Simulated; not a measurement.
Epitaxial strain in AlGa3N4: moduli and critical thickness

Level of theory: DFT r2SCAN, scalar-relativistic, plane waves, PAW. (500 eV cutoff, 6×6×6 k-mesh, Gaussian smearing of 0.02 eV, no spin polarisation)

Reference structure (relaxed):

```xyz
8
Lattice="4.4653 0.0000 0.0000 0.0000 4.4653 0.0000 0.0000 0.0000 4.4653" Properties=species:S:1:pos:R:3 pbc="T T T"
Al    0.0000    0.0000    0.0000
Ga    2.2327    2.2327    0.0000
Ga    2.2327    0.0000    2.2327
Ga    0.0000    2.2327    2.2327
N     3.3729    3.3729    1.0924
N     3.3729    1.0924    3.3729
N     1.0924    3.3729    3.3729
N     1.0924    1.0924    1.0924
```

The a-b plane is strained alike in both directions, as on a substrate, while c and the atoms relax within the symmetry that the strain leaves. Stress is positive in compression; energies are free energies at the smearing used, per atom.

| strain (%) | c (Å) | σ in plane (GPa) | ΔE (meV/atom) |
| --- | --- | --- | --- |
| -3.0 | 4.6021 | 9.41 | 18.89 |
| -1.5 | 4.5353 | 4.45 | 4.55 |
| +0.0 | 4.4653 | 0.01 | 0.00 |
| +1.5 | 4.3921 | -3.97 | 4.21 |
| +3.0 | 4.3151 | -7.52 | 16.20 |

Problem. Get the biaxial modulus twice, from the stresses and from the energies of the innermost pair.

Solution. From stress: M = −Δσ/Δε = (4.45 − (-3.97)) / 0.030 = 280 GPa. Two in-plane directions each store σε/2, so the energy density is Mε²: M = (mean ΔE)/(V ε²) = 4.38 meV / (11.129 Å³ × 0.015²) × 0.16022 GPa Å³/meV = 280 GPa. The two agree.

Problem. How well does Mε², with M from the stresses, predict the outermost points?

Solution. 17.5 meV predicted against 18.9 computed at -3.0 %; 17.5 meV predicted against 16.2 computed at +3.0 %. Compression costs more than stretching, the usual sign of bonds that stiffen as they shorten.

Problem. How does c respond, and up to what thickness can a film with 1 % or 2 % misfit stay coherent on a thick substrate?

Solution. c answers with ε_c = −1.07 ε. In an isotropic solid that ratio is 2ν/(1 − ν), so ν = r/(2 + r) = 0.35. A film of thickness h stores Mε²h per area, 28.0 mJ/m² per nm at 1 %. The Matthews–Blakeslee balance for pure edge misfit dislocations, h = b/(8πf(1 + ν)) × (ln(h/b) + 1), with b taken as the in-plane vector a = 4.47 Å, solved by iteration, gives 4.3 nm at f = 1 % and 1.4 nm at 2 %. This is an isotropic estimate in which the moduli cancel; the real Burgers vector, glide system, anisotropy and slow kinetics can shift it by a factor of a few, mostly upward.

Time and hardware: 10 of the runs behind this (inputs of 8 atoms) took 15 s to 2.2 min of wall time each (median 56 s), on 2 threads of Intel Xeon at 2.5 GHz (Skylake/Cascade Lake). Of these: r2SCAN single point, 15 s; r2SCAN cell relaxation (4 runs), 1.9 to 2.2 min each. Launch command: `dft run input.yaml --threads 2 --pin off --max-ram 5120MiB --backend cpu --events-out ev --progress --plain --runs-dir out`. The times give a sense of scale, and aren't a controlled comparison. The hosts were shared, so the times are rough. The program was a development build.
